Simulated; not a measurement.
A plane-wave DFT run (scalar-relativistic PAW potentials unless the input names others): input and command.

```yaml
crystal:
  lattice:
    - [3.8109987816, 0.0, 0.0]
    - [-1.9054993908, 3.3004217586, 0.0]
    - [0.0, 0.0, 6.137]
  atoms:
    - { symbol: Sn, position: [0.0, 0.0, 0.0] }
    - { symbol: Se, position: [0.3333333333, 0.6666666667, 0.25] }
    - { symbol: Se, position: [0.6666666667, 0.3333333333, 0.75] }
basis:
  ecutwfc: 420
kpoints:
  mp_grid: { grid: [12, 12, 6] }
hamiltonian:
  xc: pbe
  dispersion: d3bj
scf:
  occupations: { method: gaussian, width: 0.05 }
  max_iter: 3
output:
  forces: true
  eigenvalues: true
  stress: true
```

```bash
dft run input.yaml --threads 2 --pin off --max-ram 5120MiB --backend cpu --events-out ev --progress --plain --runs-dir out
```

Abridged log:
```
Pseudopotentials: kind: paw
Pseudopotential: Sn, paw, valence charge 14, recommended cutoff 420 eV (normal)
Pseudopotential: Se, paw, valence charge 16, recommended cutoff 420 eV (normal)
Functional definition: PBE
Crystal: 3 atoms, lattice volume = 77.191 Å³
Basis set: ecut = 420 eV, 1485 PW (Γ), exchange–correlation on 54×54×90 points (8 copies of the dense FFT grid, shifted against one another)
Bands: 28, of which v1, the nominal top of the filled ones, is band 23 counted from 1 (22 counted from 0)
Symmetry: 12 space group operations
Space group: P-3m1 (ITA 164), of the structure as read, at distance tolerance 4.3e-5 Å
k-points: 100 of 864
Initial density: superposition of atomic densities (neutral atoms: chi_scale 0, normalization atom), corrected by the library's trained network
Initial wavefunctions: pseudopotential atomic-orbital guess
Functional: x = pbe(κ = 0.804, μ = 0.21951497), c = pbe(β = 0.06672455)
SCF iter   1: F=—  HF=-16964.367390 eV  |F-HF|=—  |Δ(HF+E_count)|=         —  Δρ=1.45e-3  dr2=2.46e-3  ethr=1.77e-3  ⟨swp⟩=4.1  Hψ=27425  notcnv=0
SCF iter   2: F=—  HF=-16964.367167 eV  |F-HF|=—  |Δ(HF+E_count)|=   2.23e-4  Δρ=7.55e-4  dr2=2.15e-4  ethr=5.34e-6  ⟨swp⟩=3.5  Hψ=14321  notcnv=0
SCF iter   3: F=—  HF=-16964.367310 eV  |F-HF|=—  |Δ(HF+E_count)|=   1.44e-4  Δρ=3.01e-4  dr2=3.52e-5  ethr=4.67e-7  ⟨swp⟩=2.3  Hψ=13176  notcnv=0
```

Q: What is wrong with this input?

A: The fault is too few SCF iterations (scf.max_iter: not typed → 3, the first being the value of the sound run). Setting it back cures it. The log, from which this was withheld above, says: «Error: did not converge after 3 iterations: dr2 = 3.52e-5 (threshold 1.00e-7), under the density mixer `msr1`, which `scf.mixing.algorithm: auto` chose by the deck's other keys (type `scf.mixing.algorithm: msr1` to keep it); raise `scf.max_iter`, which need not help a stalled SCF, or adjust the mixing (`scf.mixing`) or, under a smearing, its width (`scf.occupations.width` …» The run stopped without converging. A reference run from the same start on usual settings converged with pressure 2.95 GPa, largest force 0.733 eV/Å, gap on the mesh 0.71 eV.

Time: 5.5 s on 2 threads of Intel(R) Xeon(R) Platinum 8259CL CPU @ 2.50GHz (Skylake/Cascade Lake), with other jobs on the host, peak memory 0.49 GiB.